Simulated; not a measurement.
# PbSe: notebook

Runs on PbSe. Level: PBEsol. Tasks: single point, equation of state.

All numbers are computed with an electronic-structure code; they aren't measurements. Logs are shortened: lines on timing, memory, paths and dates and some standing lists are left out, and cuts for length are marked.

## 1. The structure

The cell holds a slab with vacuum, 4 atoms: a = 4.415 Å, b = 4.415 Å, c = 12.399 Å, α = 100.23°, β = 100.23°, γ = 90.13°.

## 2. Single point, PBEsol, 54.97 Å³/atom (volume scaled by 0.94)

Input file input.yaml:

```yaml
crystal:
  lattice:
    - [4.3247648758, 0.0, 0.0]
    - [-0.010100536, 4.3247530808, 0.0]
    - [-2.1573321698, -2.1623765405, 11.7558159939]
  atoms:
    - { symbol: Pb, position: [0.80684, 0.807304, 0.618443] }
    - { symbol: Pb, position: [0.185454, 0.19981, 0.382376] }
    - { symbol: Se, position: [0.287332, 0.323146, 0.623194] }
    - { symbol: Se, position: [0.684266, 0.699895, 0.377965] }
kpoints:
  mp_grid: { grid: [6, 6, 3] }
scf:
  occupations: { method: fermi_dirac, width: 0.05 }
hamiltonian:
  xc: pbesol
  pseudopotentials: { kind: all_electron, lapw: { basis_error: 0.002 } }
output:
  forces: true
  stress: true
  eigenvalues: true
```

Potentials or basis: all-electron LAPW, scalar-relativistic.

Command:

```
dft run input.yaml --threads 2 --pin off --max-ram 6144MiB --backend cpu --events-out ev --progress --plain --runs-dir out
```

The program printed:

```text
Warning: RAYON_NUM_THREADS=2 ignored (pool sized by the plan → 2); use --threads N
LAPW: plane waves up to 7.477 Å⁻¹, error target 2.0e-3 eV per atom; small_component_spin mean_spin; Se in spheres of 1.335 Å, 24 of its electrons in bands, Dirac shells []; Pb in spheres of 1.493 Å, 36 of its electrons in bands, Dirac shells [] (how accurate: hamiltonian.pseudopotentials.lapw.basis_error, Limitations)
Engine: dft, aarch64-unknown-linux-gnu
Pseudopotentials: kind: all_electron
Pseudopotential: Pb, LAPW, valence charge 36, lapw/all_electron/scalar/gaussian/Pb, Koelling and Harmon's equation, gaussian nucleus
Pseudopotential: Se, LAPW, valence charge 24, lapw/all_electron/scalar/gaussian/Se, Koelling and Harmon's equation, gaussian nucleus
Functional definition: PBEsol
  exchange = pbesol_x
  correlation = pbesol_c
Crystal: 4 atoms, lattice volume = 219.875 Å³
Basis set: ecut = 212.99746864166912 eV, 1535 PW (Γ), exchange–correlation at level 2
Bands: 72, of which v1, the nominal top of the filled ones, is band 60 counted from 1 (59 counted from 0)
Symmetry: 1 space group operations
Space group: P1 (ITA 1), of the structure as read, at distance tolerance 6.0e-5 Å
k-points: 56 of 108 (time reversal used)
Non-local potential: Pb, projectors of the file, none
Non-local potential: Se, projectors of the file, none
Initial density: superposition of atomic densities (neutral atoms: chi_scale 0, normalization atom)
Initial wavefunctions: plane waves of lowest kinetic energy (no species holds an atomic orbital)
Functional: x = pbesol(κ = 0.804, μ = 0.12345679012345678), c = pbesol(β = 0.046)
iter 1 solved again at ethr=1.80e-3 eV; its pass at ethr=1.00e-1 eV (dr2=2.15e0 eV) is discarded
[... 15 lines left out ...]
Harris-Foulkes:  -1267993.609295 eV  (|F-HF|=4.94e-8)
Internal energy: -1267993.609295 eV  (E = F + TS)
E sigma→0 (E₀):  -1267993.609295 eV
Entropy (-TS):   -0.000000 eV (-0.000 meV/atom)
Fermi energy:    4.341033 eV
--- Per-component energies (eV) ---
  E_band       = -8619.688408
  E_kinetic    = 1444746.527691
  E_xc         = -25554.420738
  E_electrostatic = -2687185.716248  (all electrons and nuclei)
  E_smearing   = -0.000000  (= −TS)
  E_closure    = 0.000000  (closes the sum)
  E_atoms      = -1267976.291112  (free atoms, spherical and without spin; not in F)
  Σ components = -1267993.609295   (vs F -1267993.609295, Δ=0.00e0)
  Basis errors (estimates in eV, not in F): energy 9.0e-4 per atom: plane waves 8.3e-4 (4.9e-4 summed), levels above the bands 9.0e-68, relativity 1.2e-7, radial functions 6.9e-5, core shells 1.9e-7; eigenvalues (radial functions only) 2.8e-6; not estimated: angular momenta, meshes, grids; target (lapw.basis_error) 2.0e-3; muffin-tin radii Se 1.335 Å, Pb 1.493 Å
--- Forces (eV/Å), atoms counted from 1 ---
  atom   1  Pb    -0.07002534     0.05267129    -0.13885197
  atom   2  Pb     0.01538820    -0.01219946     0.16383896
  atom   3  Se     0.13708515    -0.04147520    -0.14056035
  atom   4  Se    -0.08245279     0.00100690     0.11557375
  max |Σ_I F_I| component: 4.77e-6 eV/Å
--- Stress (GPa, compression-positive) ---
       -0.038556       0.015526       0.144289
        0.015526      -0.038560       0.020903
        0.144289       0.020903      -0.570565
  P = ⅓ Tr σ = -0.2159 GPa (-2.159 kbar)
--- Band table (eV; the first three rows and the last of 56) ---
  k-point 0: bands = ["-202.9983", "-202.9951", "-142.6654", "-142.6646", "-142.6618", "-142.6611", "-142.6576", "-142.6548", "-135.4095", "-135.3899", "-124.4609", "-124.4608", "-124.4596", "-124.4572", "-124.4550", "-124.4546", "-124.4534", "-124.4410", "-124.4409", "-124.4393", "-124.4371", "-124.4352", "-124.4344", "-124.4334", "-77.2018", "-77.1981", "-77.1965", "-77.1832", "-77.1785", "-77.1765", "-43.1002", "-43.0981", "-43.0964", "-43.0943", "-43.0942", "-43.0925", "-43.0912", "-43.0912", "-43.0891", "-43.0884", "-12.8376", "-12.7182", "-12.7153", "-12.7020", "-12.7009", "-12.6956", "-12.6894", "-12.6712", "-12.6585", "-12.6573", "-9.3648", "-8.2129", "-3.4515", "-2.5761", "0.4676", "1.0617", "1.0799", "2.0713", "2.0869", "3.0650", "5.6524", "7.4933", "7.9493", "8.5619", "8.7338", "8.7795", "9.3232", "9.4019", "9.8803", "10.5212", "11.7236", "11.8756"]
  k-point 1: bands = ["-202.9983", "-202.9951", "-142.6654", "-142.6646", "-142.6618", "-142.6611", "-142.6576", "-142.6548", "-135.4095", "-135.3899", "-124.4609", "-124.4608", "-124.4596", "-124.4572", "-124.4550", "-124.4546", "-124.4534", "-124.4410", "-124.4409", "-124.4393", "-124.4371", "-124.4352", "-124.4344", "-124.4334", "-77.2018", "-77.1981", "-77.1965", "-77.1832", "-77.1785", "-77.1765", "-43.1002", "-43.0981", "-43.0964", "-43.0943", "-43.0943", "-43.0925", "-43.0912", "-43.0912", "-43.0891", "-43.0885", "-12.8376", "-12.7182", "-12.7153", "-12.7021", "-12.7009", "-12.6956", "-12.6894", "-12.6712", "-12.6585", "-12.6573", "-9.3648", "-8.2129", "-3.4516", "-2.5760", "0.4692", "1.0617", "1.0799", "2.0713", "2.0870", "3.0624", "5.5695", "7.9490", "7.9766", "8.5440", "8.7338", "8.7799", "9.3222", "9.3901", "9.4149", "9.8820", "11.8567", "11.8627"]
  k-point 2: bands = ["-202.9983", "-202.9951", "-142.6654", "-142.6646", "-142.6618", "-142.6611", "-142.6576", "-142.6548", "-135.4095", "-135.3899", "-124.4609", "-124.4608", "-124.4596", "-124.4572", "-124.4550", "-124.4546", "-124.4534", "-124.4410", "-124.4409", "-124.4393", "-124.4371", "-124.4352", "-124.4344", "-124.4334", "-77.2018", "-77.1981", "-77.1965", "-77.1832", "-77.1785", "-77.1765", "-43.1002", "-43.0981", "-43.0964", "-43.0943", "-43.0942", "-43.0925", "-43.0912", "-43.0911", "-43.0891", "-43.0885", "-12.8224", "-12.7189", "-12.7093", "-12.7053", "-12.7020", "-12.7002", "-12.6836", "-12.6742", "-12.6621", "-12.6576", "-9.2280", "-8.1763", "-3.8101", "-2.9883", "0.5883", "1.3031", "1.4217", "2.2688", "2.5299", "3.0036", "5.6063", "7.2178", "7.6840", "7.7669", "7.9317", "8.5092", "8.5743", "9.3983", "10.3451", "10.5443", "11.3502", "11.9744"]
  k-point 55: bands = ["-202.9983", "-202.9951", "-142.6654", "-142.6646", "-142.6618", "-142.6611", "-142.6576", "-142.6548", "-135.4095", "-135.3899", "-124.4609", "-124.4608", "-124.4596", "-124.4572", "-124.4550", "-124.4546", "-124.4534", "-124.4410", "-124.4409", "-124.4393", "-124.4371", "-124.4352", "-124.4344", "-124.4334", "-77.2018", "-77.1981", "-77.1966", "-77.1832", "-77.1785", "-77.1765", "-43.1002", "-43.0980", "-43.0964", "-43.0942", "-43.0941", "-43.0925", "-43.0912", "-43.0911", "-43.0891", "-43.0884", "-12.8245", "-12.8193", "-12.7173", "-12.7170", "-12.6998", "-12.6920", "-12.6615", "-12.6611", "-12.6559", "-12.6378", "-7.9977", "-7.9928", "-3.6107", "-3.5996", "-0.6736", "-0.6526", "0.5791", "0.5919", "2.1126", "2.1254", "7.1982", "7.2188", "8.6095", "8.6320", "9.2774", "9.3157", "10.1294", "10.1498", "11.1180", "11.3462", "11.3918", "11.7207"]
```

It took 3.1 min on 2 threads of Arm Neoverse V1, shared host; peak memory 0.86 GiB.

Results:

```
Free energy            : -1267993.6093 eV
Largest force          : 0.201 eV/Å
Band gap on the k mesh : 1.51 eV, direct
```

Caveat: spin-orbit coupling is left out, which as a rule narrows the gap of such compounds by several tenths of an eV.

## 3. Single point, PBEsol, 56.14 Å³/atom (volume scaled by 0.96)

input.yaml: that of step 2 with these lines changed.

```diff
@@ -2,5 +2,5 @@
   lattice:
-    - [4.3247648758, 0.0, 0.0]
-    - [-0.010100536, 4.3247530808, 0.0]
-    - [-2.1573321698, -2.1623765405, 11.7558159939]
+    - [4.35522197, 0.0, 0.0]
+    - [-0.0101716689, 4.3552100919, 0.0]
+    - [-2.1725251505, -2.177605046, 11.8386061582]
   atoms:
```

Potentials or basis: all-electron LAPW, scalar-relativistic.

Command:

```
dft run input.yaml --threads 2 --pin off --max-ram 6144MiB --backend cpu --events-out ev --progress --plain --runs-dir out
```

It took 3 min on 2 threads of Arm Neoverse V1, shared host; peak memory 0.86 GiB.

The run converged. Its results:

```
Free energy            : -1267993.5954 eV
Largest force          : 0.272 eV/Å
Band gap on the k mesh : 1.51 eV, direct
```

Caveat: spin-orbit coupling is left out, which as a rule narrows the gap of such compounds by several tenths of an eV.

## 4. Single point, PBEsol, 57.31 Å³/atom (volume scaled by 0.98)

input.yaml: that of step 3 with these lines changed.

```diff
@@ -2,5 +2,5 @@
   lattice:
-    - [4.35522197, 0.0, 0.0]
-    - [-0.0101716689, 4.3552100919, 0.0]
-    - [-2.1725251505, -2.177605046, 11.8386061582]
+    - [4.3852589327, 0.0, 0.0]
+    - [-0.0102418205, 4.3852469728, 0.0]
+    - [-2.187508556, -2.1926234864, 11.920254298]
   atoms:
```

Command:

```
dft run input.yaml --threads 2 --pin off --max-ram 6144MiB --backend cpu --events-out ev --progress --plain --runs-dir out
```

Run time: 3.1 min. Hardware: 2 threads of Arm Neoverse V1, shared host; peak memory 0.85 GiB.

Results (log left out):

| Property | Result |
| --- | --- |
| Free energy | -1267993.5675 eV |
| Largest force | 0.370 eV/Å |
| Band gap on the k mesh | 1.51 eV, direct |

Caveat: spin-orbit coupling is left out, which as a rule narrows the gap of such compounds by several tenths of an eV.

## 5. Single point, PBEsol, 58.48 Å³/atom

input.yaml: that of step 4 with these lines changed.

```diff
@@ -2,5 +2,5 @@
   lattice:
-    - [4.3852589327, 0.0, 0.0]
-    - [-0.0102418205, 4.3852469728, 0.0]
-    - [-2.187508556, -2.1926234864, 11.920254298]
+    - [4.4148899595, 0.0, 0.0]
+    - [-0.0103110241, 4.4148779187, 0.0]
+    - [-2.2022894676, -2.2074389594, 12.000799]
   atoms:
```

Command:

```
dft run input.yaml --threads 2 --pin off --max-ram 6144MiB --backend cpu --events-out ev --progress --plain --runs-dir out
```

Wall time 2.9 min (2 threads of Arm Neoverse V1, shared host); peak memory 0.85 GiB.

Results (log left out):

* Free energy: -1267993.5272 eV
* Largest force: 0.462 eV/Å
* Band gap on the k mesh: 1.51 eV, direct

Caveat: spin-orbit coupling is left out, which as a rule narrows the gap of such compounds by several tenths of an eV.

## 6. Single point, PBEsol, 59.65 Å³/atom (volume scaled by 1.02)

input.yaml: that of step 5 with these lines changed.

```diff
@@ -2,5 +2,5 @@
   lattice:
-    - [4.4148899595, 0.0, 0.0]
-    - [-0.0103110241, 4.4148779187, 0.0]
-    - [-2.2022894676, -2.2074389594, 12.000799]
+    - [4.4441284934, 0.0, 0.0]
+    - [-0.010379311, 4.4441163729, 0.0]
+    - [-2.2168745911, -2.2220581865, 12.0802768063]
   atoms:
```

Potentials or basis: all-electron LAPW, scalar-relativistic.

Command:

```
dft run input.yaml --threads 2 --pin off --max-ram 6144MiB --backend cpu --events-out ev --progress --plain --runs-dir out
```

It took 2.8 min on 2 threads of Arm Neoverse V1, shared host; peak memory 0.85 GiB.

The run converged. Its results:

- Free energy: -1267993.4759 eV
- Largest force: 0.546 eV/Å
- Band gap on the k mesh: 1.51 eV, direct

Caveat: spin-orbit coupling is left out, which as a rule narrows the gap of such compounds by several tenths of an eV.

## 7. Single point, PBEsol, 60.82 Å³/atom (volume scaled by 1.04)

input.yaml: that of step 6 with these lines changed.

```diff
@@ -2,5 +2,5 @@
   lattice:
-    - [4.4441284934, 0.0, 0.0]
-    - [-0.010379311, 4.4441163729, 0.0]
-    - [-2.2168745911, -2.2220581865, 12.0802768063]
+    - [4.4729872793, 0.0, 0.0]
+    - [-0.010446711, 4.47297508, 0.0]
+    - [-2.231270284, -2.2364875401, 12.1587223602]
   atoms:
```

Command:

```
dft run input.yaml --threads 2 --pin off --max-ram 6144MiB --backend cpu --events-out ev --progress --plain --runs-dir out
```

It took 3 min on 2 threads of Arm Neoverse V1, shared host; peak memory 0.85 GiB.

It converged, with:

```yaml
Free_energy: -1267993.4147 eV
Largest_force: 0.624 eV/Å
Band_gap_on_the_k_mesh: 1.51 eV, direct
```

Caveat: spin-orbit coupling is left out, which as a rule narrows the gap of such compounds by several tenths of an eV.

## 8. Single point, PBEsol, 61.99 Å³/atom (volume scaled by 1.06)

input.yaml: that of step 7 with these lines changed.

```diff
@@ -2,5 +2,5 @@
   lattice:
-    - [4.4729872793, 0.0, 0.0]
-    - [-0.010446711, 4.47297508, 0.0]
-    - [-2.231270284, -2.2364875401, 12.1587223602]
+    - [4.5014784123, 0.0, 0.0]
+    - [-0.0105132524, 4.5014661353, 0.0]
+    - [-2.2454825799, -2.2507330677, 12.2361685397]
   atoms:
```

Command:

```
dft run input.yaml --threads 2 --pin off --max-ram 6144MiB --backend cpu --events-out ev --progress --plain --runs-dir out
```

Wall time 2.8 min (2 threads of Arm Neoverse V1, shared host); peak memory 0.84 GiB.

Results (log left out):

| Property | Result |
| --- | --- |
| Free energy | -1267993.3448 eV |
| Largest force | 0.697 eV/Å |
| Band gap on the k mesh | 1.51 eV, direct |

Caveat: spin-orbit coupling is left out, which as a rule narrows the gap of such compounds by several tenths of an eV.

## 9. Equation of state, PBEsol

Potentials or basis: all-electron LAPW, scalar-relativistic.

This step only gathers the single runs of the series.

What came out:

```yaml
Equilibrium_volume: "54.50 Å³/atom (rough: see the caveat)"
Bulk_modulus_at_fixed_shape_and_positions: 26 GPa (rough)
```

Energy against volume, from the lowest point:
```
volume (Å³/atom)  energy (meV/atom)
          54.969               0.00
          56.138               3.48
          57.308              10.45
          58.477              20.52
          59.647              33.36
          60.817              48.65
          61.986              66.13
```

Caveat: the minimum lies near or beyond the end of the volumes run; the cell was scaled at fixed shape and fractional positions, which overstates the stiffness of a crystal with free parameters, most of all of layers and chains. The run has no spin-orbit coupling, so splittings on Pb are missing.
